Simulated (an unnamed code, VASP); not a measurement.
# Two plane-wave programs on FeBiO3

```xyz
5
Lattice="2.7847 1.6078 2.2976 -2.7847 1.6078 2.2976 0.0000 -3.2155 2.2976" Properties=species:S:1:pos:R:3 pbc="T T T"
Bi    0.0000    0.0000    0.0000
Fe    0.0000    0.0000    3.4463
O     0.0000    1.6078    2.2976
O     1.3924   -0.8039    2.2976
O    -1.3924   -0.8039    2.2976
```

Measurements of this composition are mostly on another form, of space group No. 161.

Alike in both runs: task single point; functional LDA; k mesh 7 × 7 × 7; occupations gaussian, width 0.02 eV; collinear spin, ferromagnetic start.

|  | VASP | unnamed code |
| --- | --- | --- |
| version | VASP 6.6.1 | unnamed code |
| potentials or method | VASP PAW LDA potentials, release 54 (Bi_d, Fe, O) | unnamed-code PAW |
| plane-wave cutoff (eV) | 520 | 420 |
| valence electrons in the cell | 41 | 49 |

```csv
,VASP,unnamed code,unnamed code less VASP
gap on the k mesh at the Fermi level (eV),none,none,-
pressure (GPa),-21.7,-21.6,+0.03
largest component of the traceless stress (GPa),0.69,0.71,+0.027
net moment per atom (μB),0.63,0.65,+0.022
size of the moment on the site where the two differ most (μB),2.79,2.69,-0.093
```

Site moments also hang on the region over which each program counts them. A gap of «none» marks a metal or a gap that the smearing closes. The two sets of potentials don't hold the same shells in valence.

Caveats: so large a pressure means that the cell lies far from this level's equilibrium, or that cutoff or potentials fall short; spin-orbit coupling is left out, which moves the levels of the heavy elements; a cell with one magnetic atom can't hold antiferromagnetic order, which such compounds often take; semilocal functionals often make such compounds metallic where correlation or magnetic order opens a gap, which also shifts bond lengths; the pressure holds a Pulay correction of +0.8 GPa for the finite cutoff (unnamed code); the PAW data sets come from PBE, with cores solved anew for the run's functional, which leaves a small shift of forces and pressure (unnamed code). With open d or f shells a metallic result of LDA can be an artefact of self-interaction; +U or a hybrid may open a gap.

Cost of the runs:

|  | VASP | unnamed code |
| --- | --- | --- |
| wall time | not given | 10 s |
| run on | 1 core | 2 threads |
| processor | AMD EPYC 9R14 (Zen 4) | Arm Neoverse V1 |
| launch command | `python run.py` | `dft run input.yaml --threads 2 --pin off --max-ram 5632MiB --backend cpu --events-out ev --progress --plain --runs-dir out` |

Each time is that of a single run on a host shared with other jobs, which can slow it. A time includes anything else that the run computed. The unnamed code was a development build.
